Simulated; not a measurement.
VIr, space group P4/mmm, a fixed-spin-moment curve

Run with the DFT code, driven from Python.

Script `fsm.py`:
```python
from dataclasses import dataclass

import dft as az


@dataclass(frozen=True)
class Options:
    occupations: str = "Fermi-Dirac"
    smearing_width: float = 0.05
    kmesh: tuple[int, ...] = (10, 10, 8)
    xc: str = "pbesol"
    vdw: str = "d3bj"


opts = Options()


def main() -> None:
    lattice = az.Lattice.of(
        (2.769737, 0.0, 0.0),
        (0.0, 2.769737, 0.0),
        (0.0, 0.0, 3.651),
    )
    sites = [
        ("V", (0.5, 0.5, 0.5)),
        ("Ir", (0.0, 0.0, 0.0)),
    ]
    cell = az.Crystal(lattice=lattice)
    for symbol, position in sites:
        cell = cell.atom(symbol, position)

    calculation = (
        cell.calculation()
        .occupations(opts.occupations, width=opts.smearing_width)
        .kpoints(*opts.kmesh)
        .functional(opts.xc, dispersion=opts.vdw)
    )
    rows = []
    for total in [0.0, 0.3, 0.6, 0.9, 1.2, 1.5, 1.8]:
        r = calculation.spin("collinear", total=total, lock="hard").run().report
        up, down = r["spin_fermi_energies_ev"]
        rows.append((total, r["free_energy_ev"], up - down, r["absolute_magnetization_mub"]))
    reference = rows[0][1]
    rows = [(m, 1000 * (e - reference), split, size) for m, e, split, size in rows]
    for row in rows:
        print("; ".join(f"{name} = {round(v, 4) if isinstance(v, float) else v}" for name, v in zip(["total muB", "F - F(0) meV", "EF up - down eV", "absolute muB"], row)))
    best = min(rows, key=lambda row: row[1])
    print(f"lowest at {best[0]} muB per cell, {best[1]:.1f} meV against the first point")


if __name__ == "__main__":
    main()
```

```console
$ python fsm.py
DeckWarning: basis.ecutwfc = 420 eV, auto-derived from the records' recommended cutoffs: set by V (normal level)
RunWarning: this spin-polarised run has no starting moment large enough to seed its density, and nothing else in its deck makes the two spin channels differ, so an SCF from that start keeps the [...]
total muB = 0.0; F - F(0) meV = 0.0; EF up - down eV = 0.0; absolute muB = 0.0
total muB = 0.3; F - F(0) meV = 8.8325; EF up - down eV = 0.1178; absolute muB = 0.3
total muB = 0.6; F - F(0) meV = 34.3204; EF up - down eV = 0.2098; absolute muB = 0.6
total muB = 0.9; F - F(0) meV = 70.1131; EF up - down eV = 0.2801; absolute muB = 0.9
total muB = 1.2; F - F(0) meV = 125.7978; EF up - down eV = 0.4976; absolute muB = 1.2
total muB = 1.5; F - F(0) meV = 216.4104; EF up - down eV = 0.6921; absolute muB = 1.5011
total muB = 1.8; F - F(0) meV = 330.272; EF up - down eV = 0.8209; absolute muB = 1.8017
lowest at 0.0 muB per cell, 0.0 meV against the first point
```
(Warnings from the package without file and line, shortened.)

The lowest point lies at 0 μB a cell, the first of the scan; at 1.8 μB the energy is 330 meV above the lowest.

Caveats:
- Dispersion corrections can be off by several per cent in the lattices of metals, and by several GPa in the pressure at a fixed cell.
- For a metal this k-point mesh is coarse: on a finer one energies can move by several to tens of meV an atom and pressures by half a GPa or more, differences at one mesh by less.
- Spin-orbit coupling, which matters for elements this heavy, is left out.
- The starting cell is as deposited in a crystallographic database; the results hold for this polymorph, which needn't be the stable one.
- Only points where the Fermi levels of the two spins meet (minima, maxima and zero moment) are free solutions; a shallow minimum can lie between the points.
- Hardware and time: 58 s on 1 thread of Arm Neoverse V1, on a shared host, peak memory 0.49 GiB.
